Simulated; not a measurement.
Write a Python script for the DFT code, driven from Python that makes a breakdown of dispersion, smearing and cutoff terms of V3Pt, space group Pm-3m. Settings (first run): PBE, PAW, cutoff 340 eV, 7×7×7 k-points, Gaussian smearing of 0.05 eV, collinear spin, D3BJ dispersion.

```
V Pt
1.0
     3.91800    0.00000    0.00000
     0.00000    3.91800    0.00000
     0.00000    0.00000    3.91800
V Pt
3 1
Direct
  0.00000 0.50000 0.50000
  0.50000 0.00000 0.50000
  0.50000 0.50000 0.00000
  0.00000 0.00000 0.00000
```

The script, `terms_v3pt.py`:
```python
"""Taking single terms out of the free energy of V3Pt."""

import warnings

import dft as az


def main() -> None:
    warnings.simplefilter("ignore", az.DeckWarning)

    structure = (
        az.Lattice.cubic(3.918)
        .space_group(221)
        .atom("V", (0.0, 0.5, 0.5))
        .atom("Pt", (0.0, 0.0, 0.0))
        .moments(V=1.5)
    )

    job = (
        structure.calculation()
        .kpoints(mesh=(7, 7, 7), center="gamma")
        .occupations(az.OccupationsMethod.GAUSSIAN, width=0.05)  # fractional filling near the Fermi level
        .spin("collinear")  # spin-polarised run
    )
    with_term = job.functional("pbe", dispersion="d3bj").basis(340).cutoff_correction(490).run(threads=1).report
    without = job.functional("pbe").basis(340).run(threads=1).report
    finer = job.functional("pbe").basis(490).run(threads=1).report
    removed = az.free_energy_without(with_term, az.EnergyTerm.DISPERSION)
    print(f"dispersion term            {with_term['components']['e_disp']:.5f} eV")
    print(f"F less dispersion          {removed:.5f} eV, run without it {without['free_energy_ev']:.5f} eV")
    print(f"F less smearing term       {az.free_energy_without(without, az.EnergyTerm.SMEARING):.5f} eV")
    print(f"estimated gain to 490 eV   {with_term['cutoff_correction']['energy_ev']:.5f} eV, found {finer['free_energy_ev'] - without['free_energy_ev']:.5f} eV")


if __name__ == "__main__":
    main()
```

`python terms_v3pt.py` gives:
```text
dispersion term            -2.57763 eV
F less dispersion          -21260.96916 eV, run without it -21260.96916 eV
F less smearing term       -21260.96132 eV
estimated gain to 490 eV   -0.10012 eV, found -0.09950 eV
```

Total energies depend on the potentials; only differences at equal settings carry meaning. A total without «per atom» is that of the cell as typed. The cutoff lies under the one recommended for these potentials in some of the runs. Other magnetic orders than the one started from may lie lower. Dispersion corrections can be off by several per cent in the lattices of metals, and by several GPa in the pressure at a fixed cell. The mesh is modest for a metal, so energies can be off by several to tens of meV an atom and pressures by half a GPa or more; differences at equal mesh fare better. Spin-orbit coupling, which matters for elements this heavy, is left out. The structure is a deposited one; some such entries were measured under pressure or heat, so a shift against it needn't be the functional's error alone. The script silences the warnings on its input, which a real study should read. Run time: 24 s on 1 thread of Intel(R) Xeon(R) Platinum 8488C (Sapphire Rapids), on a shared host, peak memory 0.52 GiB.
